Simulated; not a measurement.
Runs of the program on Ca. The structure is cubic, space group Fm-3m (No. 225). Conventional cell: a = 5.588 Å, b = 5.588 Å, c = 5.588 Å, α = 90.00°, β = 90.00°, γ = 90.00°. Ca (site symmetry m-3m) is surrounded by 12 Ca at 3.95 Å.

| task | level | potentials or basis | cell | k mesh | cutoff (eV) | smearing | driver | points for each segment of the path | optimizer | fmax | steps | other keys | gap on the mesh (eV) | pressure (GPa) | relaxed volume (Å³/atom) |
| --- | --- | --- | --- | --- | --- | --- | --- | --- | --- | --- | --- | --- | --- | --- | --- |
| relaxation of cell and atoms | PBEsol | PseudoDojo PBEsol | relaxed | 8 × 8 × 8 | 925 | fermi-dirac 0.15 eV | chain | - | - | - | - | kpoints.mp_grid.shift = [0.5, 0.5, 0.5]; … | none | 0.0 | 40.68 |
| density of states | SVWN5+D3(BJ) | built-in PAW | as given | 8 × 8 × 8 | 420 | fermi-dirac 0.1 eV | chain | - | - | - | - | kpoints.mp_grid.shift = [0.5, 0.5, 0.5]; scf.lower_state_search = off | none | -2.9 | - |
| band structure | BLYP | built-in PAW | as given | 8 × 8 × 8 | 420 | fermi-dirac 0.025 eV | - | 14 | - | - | - | - | none | -0.4 | - |
| relaxation of cell and atoms | r2SCAN+D3(BJ)+ATM | JTH PAW LDA | relaxed | 8 × 8 × 8 | 840 | methfessel-paxton 0.025 eV | calculator | - | FIRE | 0.05 | 30 | - | - | -0.2 | 42.64 |
| single point | r2SCAN+rVV10 | built-in PAW polarizable | as given | 8 × 8 × 8 | 500 | fermi-dirac 0.1 eV | chain | - | - | - | - | - | none | -0.4 | - |
| elastic constants | BPBE+D3(BJ)+ATM | built-in PAW | as given | 6 × 6 × 6 | 420 | gaussian 0.01 eV | chain | - | - | - | - | - | none | (a) | - |
| band structure | BLYP | built-in PAW | as given | 8 × 8 × 8 | 420 | fermi-dirac 0.025 eV | chain | 14 | - | - | - | - | none | -0.4 | - |

Alike in all rows: no spin polarisation.

Q: Fill in the values left out.

A: (a) -2.5.

Caveats: pairwise dispersion overbinds metals, which lowers pressure and volume (some runs); the dispersion damping was fitted for another functional or another form of the correction (some runs); the PAW data sets were made with another functional, which shifts forces and pressure a little (some runs); the potentials were made for another functional, which shifts forces and pressure (some runs); the run breaks the cell's symmetry a little (some runs); the PAW data sets come from PBE, with cores solved anew for the run's functional, which leaves a small shift of forces and pressure (some runs); the thresholds are loose for stress (some runs).

A gap of «none» marks a metal or a gap under the smearing width.

Runs at the PBE level aren't shown here.

Cost: 7 timed runs behind this took 1.3 to 10 s of wall time each (median 3.5 s), on 2 threads of Arm Neoverse V1. For example: BLYP band structure (2 runs), 1.3 to 1.8 s each; PBEsol cell relaxation, 10 s. This isn't a like-for-like benchmark. The hosts were shared, so the times are rough. The program was a development build.
